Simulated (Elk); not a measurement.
## TlBr under changes of volume

One of the cells (31.522 Å³/atom); the others are scaled copies at fixed shape and fractional positions:

```
Tl Br
1.0
     3.98000    0.00000    0.00000
     0.00000    3.98000    0.00000
     0.00000    0.00000    3.98000
Tl Br
1 1
Cartesian
  0.0000 0.0000 0.0000
  1.9900 1.9900 1.9900
```

* Program: Elk 11.2.3 (patched build)
* Functional: LDA
* Potentials or basis: APW+lo converged
* rgkmax: 10
* k mesh: 7 × 7 × 7
* Occupations: fermi-dirac, width 0.05 eV
* Spin: no spin polarisation

| volume (Å³/atom) | energy over the lowest point (meV/atom) | gap on the mesh (eV) |
| --- | --- | --- |
| 29.631 | 0.00 | 2.06 |
| 30.262 | 6.45 | 2.09 |
| 30.892 | 14.80 | 2.11 |
| 31.522 | 24.80 | 2.14 |
| 32.153 | 36.26 | 2.16 |
| 32.783 | ? | ? |
| 33.414 | 62.76 | 2.20 |

What does the run at 32.783 Å³/atom give?

Energy over the lowest point 48.97 meV/atom; gap on the mesh 2.18 eV.

Worked out: A Birch-Murnaghan fit of order 3 (a polynomial in V^(-2/3)) to the other rows has no minimum within the range. It gives 48.96 meV/atom at 32.783 Å³/atom, against the run's 48.97. A straight line through the other rows of the gap, of slope 1.16 eV per unit of ln V (its deformation potential), gives 2.18 eV, against the run's 2.18.

Energies are extrapolated to zero smearing.

Caveats: spin-orbit coupling is left out, which as a rule narrows the gap of such compounds by several tenths of an eV; an odd mesh through Γ misses points on the zone boundary, where band edges often lie.

Time and hardware: 7 timed runs behind this (LDA equation of state; inputs of 2 atoms) took 33 to 39 s of wall time each (median 36 s), on 2 threads of Arm Neoverse V1. Launch command: `OMP_NUM_THREADS=2 elk`. The hosts were shared with other jobs, which can slow a run.
